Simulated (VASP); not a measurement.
**NbB2: equation of state with PBEsol**

The system is NbB2.

```
CELL_PARAMETERS angstrom
3.08600 0.00000 0.00000
-1.54300 2.67255 0.00000
0.00000 0.00000 3.30600
ATOMIC_POSITIONS crystal
Nb 0.00000 0.00000 0.00000
B 0.66667 0.33333 0.50000
B 0.33333 0.66667 0.50000
```

| Quantity | Value |
| --- | --- |
| Program | VASP 6.6.1 |
| Task | equation of state |
| Functional | PBEsol |
| Potentials or basis | VASP PAW PBE potentials, release 64 (Nb_sv, B) |
| Cutoff | 520 eV |
| k mesh | 10 × 10 × 8 |
| Occupations | fermi-dirac, width 0.05 eV |
| Spin | no spin polarisation |
| Ladder | free |
| Further INCAR settings | ALGO = Normal; EDIFF = 1e-07; NBANDS = 16 |

```
Equilibrium volume                        : 9.10 Å³/atom
Bulk modulus at fixed shape and positions : 302 GPa
Pressure derivative of the bulk modulus   : 4.0
```

Energy against volume, from the lowest point:
```tsv
volume (Å³/atom)	energy (meV/atom)
8.543	35.81
8.725	15.71
8.907	4.05
9.089	0.00
9.271	2.87
9.452	11.97
9.634	26.74
```

All runs of the series together: 2.7 min on 1 thread of Intel(R) Xeon(R) Platinum 8488C (Sapphire Rapids) (shared host).

Caveat: the cell was scaled at fixed shape and fractional positions, which overstates the stiffness of a crystal with free parameters, most of all of layers and chains; the PAW data sets were made with another functional, which shifts forces and pressure a little.
